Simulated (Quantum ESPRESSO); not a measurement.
CsI: Berry-phase polarisation with RPBE

CsI:

```
CELL_PARAMETERS angstrom
4.56670 0.00000 0.00000
0.00000 4.56670 0.00000
0.00000 0.00000 4.56670
ATOMIC_POSITIONS crystal
Cs 0.99767 0.00052 0.99670
I 0.49700 0.49599 0.50135
```

The cell isn't the ideal one: atoms moved at random, drawn with an rms of 0.02 Å.

```json
{
 "Program": "Quantum ESPRESSO 7.5",
 "Task": "Berry-phase polarisation",
 "Functional": "RPBE",
 "Potentials or basis": "PseudoDojo 0.4.1 SR PBE standard",
 "Cutoff": "1429 eV",
 "Density cutoff": "5714 eV",
 "k mesh": "4 × 4 × 4",
 "Occupations": "fermi-dirac, width 0.05 eV",
 "Spin": "no spin polarisation",
 "Mixing beta": "0.5",
 "Most SCF iterations": "120",
 "SCF threshold": "4e-10 Ry",
 "Mixing mode": "TF",
 "k points per string": "8 × 8 × 8"
}
```

```json
{
  "Pressure": "2.0 GPa",
  "Largest force": "0.025 eV/Å",
  "Band gap on the k mesh": "4.16 eV, indirect (least direct gap 4.25 eV)"
}
```

Forces in eV/Å, atoms in the order of the input:
```
Cs  -0.003 -0.017  0.018
I    0.003  0.017 -0.018
```

Levels at points of the mesh, in eV from the valence-band top:
```csv
k point,band 6,band 7,band 8,band 9,band 10,band 11
"(0.00, 0.00, 0.00)",-0.08,-0.08,-0.08,4.16,4.41,4.41
"(0.00, 0.00, -0.50)",-1.49,-0.22,-0.22,5.44,6.72,6.92
"(0.00, -0.50, -0.50)",-0.83,-0.83,0.00,4.49,5.13,6.26
"(-0.50, -0.50, -0.50)",-1.25,-1.25,-1.25,7.38,7.38,7.39
"(-0.50, 0.00, 0.00)",-1.49,-0.22,-0.22,5.45,6.72,6.91
"(0.00, -0.50, 0.00)",-1.49,-0.22,-0.22,5.44,6.72,6.92
"(-0.50, 0.00, 0.50)",-0.83,-0.83,0.00,4.49,5.13,6.26
"(-0.50, 0.50, 0.00)",-0.83,-0.83,0.00,4.49,5.13,6.26
```

Berry-phase polarisation along the lattice vectors (C/m²): 0.385, 0.389, 0.379; quanta: 0.768, 0.768, 0.768

Berry phases in units of 2π:
```
direction  ionic  electronic  their sum is defined modulo
       a1  0.458       0.043                            1
       a2  0.477       0.029                            1
       a3  0.480       0.014                            1
```

Run time: 6.2 min on 1 thread of Arm Neoverse V1, on a shared host, peak memory 0.25 GiB.

Caveat: the potentials were made for another functional, which shifts forces and pressure; spin-orbit coupling is left out, which moves the levels of the heavy elements. A k mesh can miss the band edges.
